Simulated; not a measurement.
CaHI (started from an entry of an open crystallographic database) with hydrogen sites as listed at its r2SCAN+rVV10 geometry, run at 3 levels of theory. (Simulation; spin polarisation is off.)

The HSE06 input:
```yaml
crystal:
  lattice:
    - [4.0023562609, 0.0, 0.0]
    - [0.0, 4.0023562609, 0.0]
    - [0.0, 0.0, 8.7644543394]
  atoms:
    - { symbol: Ca, position: [0.0, 0.5, 0.1383627666] }
    - { symbol: Ca, position: [0.5, 0.0, 0.8616372334] }
    - { symbol: H, position: [0.0, 0.0, 0.0] }
    - { symbol: H, position: [0.5, 0.5, 0.0] }
    - { symbol: I, position: [0.0, 0.5, 0.6822937799] }
    - { symbol: I, position: [0.5, 0.0, 0.3177062201] }
kpoints:
  mp_grid: { grid: [4, 4, 2] }
  band_path:
    path:
      - [0.0, 0.0, 0.0]
      - [0.0, 0.5, 0.0]
      - [0.5, 0.5, 0.0]
      - [0.0, 0.0, 0.5]
      - [0.0, 0.5, 0.5]
      - [0.5, 0.5, 0.5]
    npoints: 1
hamiltonian:
  xc: hse06
scf:
  occupations: { method: fixed }
  n_extra_bands: 5
output:
  forces: true
  stress: true
  eigenvalues: true
```

Main results, then, where recorded, the levels near the gap in eV from the Fermi energy (columns number the bands from 0), one row a point of the path (Γ, X, M, Z, R, A):
```
Crystal: 6 atoms, lattice volume = 140.397 Å³
Symmetry: 16 space group operations
Space group: P4/nmm (ITA 129)
```
```
Basis set: ecut = 420 eV, 2733 PW (Γ)
Bands: 33, of which v1, the nominal top of the filled ones, is band 28 counted from 1 (27 counted from 0)
k-points: 12 of 32
Exchange kernel: α = 0.2500, screened, ω = 0.2079 Å⁻¹, Wigner–Seitz truncation, v(0) = 1036.9492 eV·Å³, q-mesh 4×4×2
hybrid outer 1: dexx = +1.620e-2 eV, tail = 3.44e-5 eV
hybrid outer 2: dexx = +8.262e-7 eV, tail = 1.09e-8 eV, Δε = 3.13e-3 eV, ΔF = 5.67e-3 eV/Å
Free energy (F): -18709.412669 eV
Fermi energy:    5.102422 eV
--- Forces (eV/Å), atoms counted from 1 ---
  atom   1  Ca      0.00000      0.00000    -0.00519
  atom   2  Ca      0.00000      0.00000      0.00519
  atom   3  H       0.00000      0.00000      0.00000
  atom   4  H       0.00000      0.00000      0.00000
  atom   5  I       0.00000      0.00000      0.05677
  atom   6  I       0.00000      0.00000    -0.05677
--- Stress (GPa, compression-positive) ---
        0.782736       0.000000       0.000000
        0.000000       0.782736       0.000000
        0.000000       0.000000       0.823977
  P = ⅓ Tr σ = 0.7965 GPa (7.965 kbar)
```
```tsv
band_25	band_26	band_27	band_28	band_29	band_30
-0.802	-0.476	-0.476	4.580	4.880	5.797
-0.665	-0.452	-0.452	4.900	4.900	5.821
-1.941	-1.510	-1.510	4.115	4.115	6.670
-0.452	-0.452	0.000	4.495	5.087	5.581
-1.206	-0.454	-0.454	5.397	5.397	5.925
-1.788	-1.542	-1.542	4.931	4.931	5.482
```

With HSE06 the valence top lies at Z and the conduction bottom at M, 4.11 eV higher; the smallest vertical gap, at Z, is 4.50 eV.

DDH-PBE0. Against the first input these blocks differ (the band path and keys that only write files left aside):
```yaml
crystal:
  # lattice and atoms as above
  host: atoms
hamiltonian:
  xc:
    exchange: pbe
    correlation: pbe
    exx: { coeff: inverse_dielectric }
```

```
ε∞ on k-mesh 4×4×2 of a primitive cell: xx 4.6081, yy 4.6081, zz 4.4005; 3/Tr ε∞, of that cell with its empty space = 0.22031659793493968
Basis set: ecut = 420 eV, 2733 PW (Γ)
Bands: 33, of which v1, the nominal top of the filled ones, is band 28 counted from 1 (27 counted from 0)
k-points: 12 of 32
Exchange kernel: α = 0.2203, full range, Wigner–Seitz truncation, v(0) = 9323.0277 eV·Å³, q-mesh 4×4×2
hybrid outer 1: dexx = +1.597e-2 eV, tail = 3.27e-5 eV
hybrid outer 2: dexx = +1.307e-6 eV, tail = 1.62e-8 eV, Δε = 2.46e-3 eV, ΔF = 4.92e-3 eV/Å
Free energy (F): -18706.928838 eV
Fermi energy:    4.860986 eV
--- Forces (eV/Å), atoms counted from 1 ---
  atom   1  Ca      0.00000      0.00000    -0.00944
  atom   2  Ca      0.00000      0.00000      0.00944
  atom   3  H       0.00000      0.00000      0.00000
  atom   4  H       0.00000      0.00000      0.00000
  atom   5  I       0.00000      0.00000      0.04674
  atom   6  I       0.00000      0.00000    -0.04674
--- Stress (GPa, compression-positive) ---
        0.804351       0.000000       0.000000
        0.000000       0.804351       0.000000
        0.000000       0.000000       0.824578
  P = ⅓ Tr σ = 0.8111 GPa (8.111 kbar)
```
```tsv
band_25	band_26	band_27	band_28	band_29	band_30
-0.811	-0.482	-0.482	5.074	5.373	6.287
-0.669	-0.459	-0.459	5.390	5.390	6.306
-1.954	-1.525	-1.525	4.615	4.615	7.175
-0.458	-0.458	0.000	4.990	5.570	6.072
-1.221	-0.460	-0.460	5.887	5.887	6.411
-1.802	-1.558	-1.558	5.441	5.441	5.981
```

DDH-PBE0 gives an indirect gap of 4.61 eV, from Z to M; the least direct gap is 4.99 eV at Z. The mean pressure at these positions is +0.8 GPa, compression counted positive. The stress of a hybrid is loosely converged here.

**Question.** Another run on the same cell gave
```
Basis set: ecut = 420 eV, 2733 PW (Γ)
Bands: 33, of which v1, the nominal top of the filled ones, is band 28 counted from 1 (27 counted from 0)
k-points: 12 of 32
hybrid outer 1: dexx = +2.278e-2 eV, tail = 5.51e-5 eV
hybrid outer 2: dexx = +2.930e-6 eV, tail = 2.88e-8 eV, Δε = 3.01e-3 eV, ΔF = 6.65e-3 eV/Å
Free energy (F): -18708.153158 eV
Fermi energy:    4.742156 eV
--- Forces (eV/Å), atoms counted from 1 ---
  atom   1  Ca      0.00000      0.00000    -0.00427
  atom   2  Ca      0.00000      0.00000      0.00427
  atom   3  H       0.00000      0.00000      0.00000
  atom   4  H       0.00000      0.00000      0.00000
  atom   5  I       0.00000      0.00000      0.04912
  atom   6  I       0.00000      0.00000    -0.04912
--- Stress (GPa, compression-positive) ---
        0.771166       0.000000       0.000000
        0.000000       0.771166       0.000000
        0.000000       0.000000       0.794758
  P = ⅓ Tr σ = 0.7790 GPa (7.790 kbar)
```
```tsv
band_25	band_26	band_27	band_28	band_29	band_30
-0.816	-0.484	-0.484	5.296	5.588	6.530
-0.675	-0.458	-0.458	5.612	5.612	6.553
-1.986	-1.535	-1.535	4.814	4.814	7.398
-0.460	-0.460	0.000	5.209	5.788	6.283
-1.231	-0.460	-0.460	6.124	6.124	6.661
-1.827	-1.568	-1.568	5.647	5.647	6.188
```
Which level of theory gave it?

**Answer.** It is PBE0, judged by the exchange loop and the size of the gap (a near hybrid could fit too), on 4×4×2; the blocks that differ from the first input, but for the band path:
```yaml
hamiltonian:
  xc: pbe0
```
PBE0 gives an indirect gap of 4.81 eV, from Z to M; the least direct gap is 5.21 eV at Z. With the atoms held, the mean pressure is +0.8 GPa (compression positive). (The program warns that its thresholds are loose for a hybrid's stress.)

Totals of different functionals can't be compared.

Spin-orbit coupling is left out, which matters wherever the heavy atoms make up the band edges.

The meshes of the hybrids are coarse, so their gaps aren't converged to the digits shown.

Timing: 7 timed runs behind this (inputs of 6 atoms) took 7.4 s to 1.8 min of wall time each (median 72 s), on 2 threads of AMD EPYC 7R13 (Zen 3), plus one NVIDIA H100 GPU for 4 of the runs. Of these: PBE band structure, 7.4 s on 2 threads; r2SCAN+rVV10 relaxation, 72 s on 2 threads; PBE0 single point, 74 s on one NVIDIA H100 GPU, with 2 threads; HSE06 single point, 76 s on one NVIDIA H100 GPU, with 2 threads. This isn't a like-for-like benchmark. The machines were shared, so the times are rough. The program was a development build.
